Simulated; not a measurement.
# Calculated gradients around a point defect for In2O3 with yttrium replacing In

Defect: yttrium replacing In, neutral cell, 40 atoms; a supercell of In2O3 (corundum type, R-3c) built from a COD entry, with the ions relaxed around the defect (PBE).

Space group R3:H (No. 146); a = 10.9740, c = 14.5100 Å, γ = 120.00°.

```csv
site,Wyckoff,site symmetry,x,y,z
Y,3a,3.,0.0000,0.0000,0.3610
In2,9b,1,0.1661,0.8331,0.6915
In5,3a,3.,0.0000,0.0000,0.1413
In6,9b,1,0.1685,0.8330,0.4763
In9,3a,3.,0.0000,0.0000,0.6428
In10,9b,1,0.8326,0.1679,0.3084
In13,3a,3.,0.0000,0.0000,0.8582
In14,9b,1,0.8328,0.1672,0.5241
O17,9b,1,0.8154,0.9816,0.5826
O18,9b,1,0.3137,0.4812,0.5835
O19,9b,1,0.1501,0.1484,0.2483
O20,9b,1,0.3145,0.9817,0.5843
O29,9b,1,0.1915,0.0190,0.4179
O30,9b,1,0.6847,0.5172,0.4160
O31,9b,1,0.8520,0.8535,0.7506
O32,9b,1,0.6862,0.0173,0.4155
```

One atom of each set is listed; the run and its k-mesh use a cell of 40 atoms with edges of 7.97, 7.97, 7.97 Å.

Computed with an electronic-structure code: DFT, PBE, plane waves and PAW, scalar-relativistic, 420 eV cutoff, Γ-centred 3×3×3 k-points, Fermi–Dirac smearing 0.01 eV.

V_zz is the principal component of the electric field gradient with the largest magnitude, η = (V_xx − V_yy)/V_zz and C_Q = eQV_zz/h.

Moments used: Q(17O) = -25.58 mb; Q(115In) = 772.0 mb. A dash for C_Q marks nuclei without such a moment.

The last gradient column comes from a run on the pure host: its own cell of 10 atoms at the same lattice, PBE, 6×6×6 k-points, ions relaxed with PBE. Small differences can come from the two k-meshes. Its pressure is 8 GPa.

Question: List the sites by distance from the defect with their parameters.

Answer: The run is not spin-polarised.

```tsv
site	atoms alike	distance (Å)	to the next image (Å)	V_zz (10²¹ V/m²)	η	C_Q (MHz)	V_zz (η) in the pure host
Y	1	0.00	7.97	6.09	0.00	–	In 4.81 (0.00)
O29	3	2.17	6.10	4.75	0.97	-2.94	-4.41 (0.56)
O19	3	2.31	5.93	-5.75	0.60	3.56	-4.41 (0.56)
In5	1	3.19	6.55	5.10	0.00	95.3	4.81 (0.00)
In10	3	3.28	6.42	4.79	0.29	89.4	4.81 (0.00)
In6	3	3.60	6.33	4.74	0.18	88.4	4.81 (0.00)
O32	3	3.63	5.40	-4.55	0.55	2.81	-4.41 (0.56)
O17	3	3.75	5.15	-4.31	0.59	2.67	-4.41 (0.56)
In14	3	3.96	4.01	4.84	0.53	90.3	4.81 (0.00)
In9	1	4.09	6.38	4.12	0.00	76.9	4.81 (0.00)
O20	3	4.18	4.81	-4.31	0.47	2.67	-4.41 (0.56)
O30	3	4.47	4.73	-4.30	0.63	2.66	-4.41 (0.56)
O18	3	5.15	5.66	-4.43	0.52	2.74	-4.41 (0.56)
In13	1	6.77	6.77	4.72	0.00	88.2	4.81 (0.00)
```

The nearest sites are listed, then the nearest (where missing) and the farthest of each element: 14 of 16 sites, with |V_zz| up to 5.19 on the others.

Against the pure host, among the host's own atoms, the gradient tensor moves most on O29 at 2.17 Å, by 6.02 along its most changed direction (V_zz from -4.41 to 4.75, now along another axis); on In13, the farthest listed (6.77 Å), it moves by 0.09. On O29 the largest value lies along another axis than in the host, so the two V_zz can't be compared directly.

The impurity has 6 O at 2.17–2.31 Å.

The defect repeats with the cell of 40 atoms, so it feels its images. In14, O30, O18 and In13 lie about as near to a second image as to the first, so V_zz and η there (zeros too) aren't those beside a lone defect. The relaxation keeps the site symmetry 3 of the start, so the impurity can move only along its axis; a start off the site could end lower. Without spin–orbit coupling (the program notes it for In and Y) the gradients can shift by some per cent, and by up to a factor of two, as the program warns. The cell keeps the host's lattice, and with the defect in it the PBE pressure is 10 GPa. Where η is near 1 the sign of V_zz means little.

Time and hardware: of two timed runs behind this (inputs of 10 to 40 atoms), the shorter took 72 s of wall time and the longer 6 min, on one thread of Arm Neoverse N1 or Arm Neoverse V2. Launch command: `dft run input.yaml --threads 1 --pin off --max-ram 3072MiB --backend cpu --events-out ev --progress --plain --runs-dir out`. The machines were shared, and the program was a development build.
